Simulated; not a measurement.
## Relaxing Ta2O5

The calculation used DFT PBEsol, scalar-relativistic, plane waves, PAW. Run with 420 eV cutoff, 8×8×4 k-mesh, Gaussian smearing of 0.02 eV, no spin polarisation.

What was changed: equal strain along all axes, cell held, atoms relaxed: -1.5 %.

Spin–orbit coupling is left out, which can shift energies with elements as heavy as these.

Command:

```bash
dft run input.yaml --threads 2 --pin off --max-ram 5120MiB --backend cpu --events-out ev --progress --plain --runs-dir out
```

Input:

```yaml
crystal:
  lattice:
    - [3.7818857709, 0.0, 0.0]
    - [0.0, 3.8019272311, 0.0]
    - [-1.8823128131, 0.0, 6.4062962521]
  atoms:
    - { symbol: Ta, position: [0.6463656831, 0.0, 0.7921547341] }
    - { symbol: Ta, position: [0.3536343169, 0.0, 0.2078452659] }
    - { symbol: O, position: [0.6505452051, 0.5, 0.7990690543] }
    - { symbol: O, position: [0.3494547949, 0.5, 0.2009309457] }
    - { symbol: O, position: [0.185502016, 0.0, 0.8702948235] }
    - { symbol: O, position: [0.814497984, 0.0, 0.1297051765] }
    - { symbol: O, position: [0.5, 0.0, 0.5] }
basis:
  ecutwfc: 420
kpoints:
  mp_grid: { grid: [8, 8, 4] }
hamiltonian:
  xc: pbesol
scf:
  occupations: { method: gaussian, width: 0.02 }
output:
  forces: true
  stress: true
  eigenvalues: true
relax:
  adjacent_minimum: "off"
  f_tol: 0.008
  max_steps: 40
```

F is the free energy.

Steps:

```
step F − F(1) (eV) largest force component (eV/Å)
   1         0.0000                           0.091
   2        -0.0012                           0.046
   3        -0.0021                           0.062
   4        -0.0023                           0.017
   5        -0.0023                           0.010
   6        -0.0023                           0.000
```

Relaxed structure:

```xyz
7
Lattice="3.7819 0.0000 0.0000 0.0000 3.8019 0.0000 -1.8823 0.0000 6.4063" Properties=species:S:1:pos:R:3 pbc="T T T"
Ta    0.9526    0.0000    5.0775
Ta    0.9469    0.0000    1.3288
O     0.9610    1.9010    5.1493
O     0.9386    1.9010    1.2570
O    -0.9362    0.0000    5.5675
O     2.8358    0.0000    0.8388
O     0.9498    0.0000    3.2031
```

It takes space group P2/m (No. 10, monoclinic). Conventional cell: a = 3.782 Å, b = 3.802 Å, c = 6.677 Å, α = 90.00°, β = 106.37°, γ = 90.00°. Around Ta (site symmetry m) lie 5 O at 1.87 to 1.96 Å. O (site symmetry m) is surrounded by 2 Ta at 1.90 Å. O (site symmetry m) has 3 Ta at 1.95 to 2.17 Å as nearest neighbours. Around O (site symmetry 2/m) lie 2 Ta at 1.87 Å.

The run converged. It took 31 s on 2 threads of Intel(R) Xeon(R) Platinum 8488C (Sapphire Rapids), with other jobs on the host, peak memory 0.57 GiB.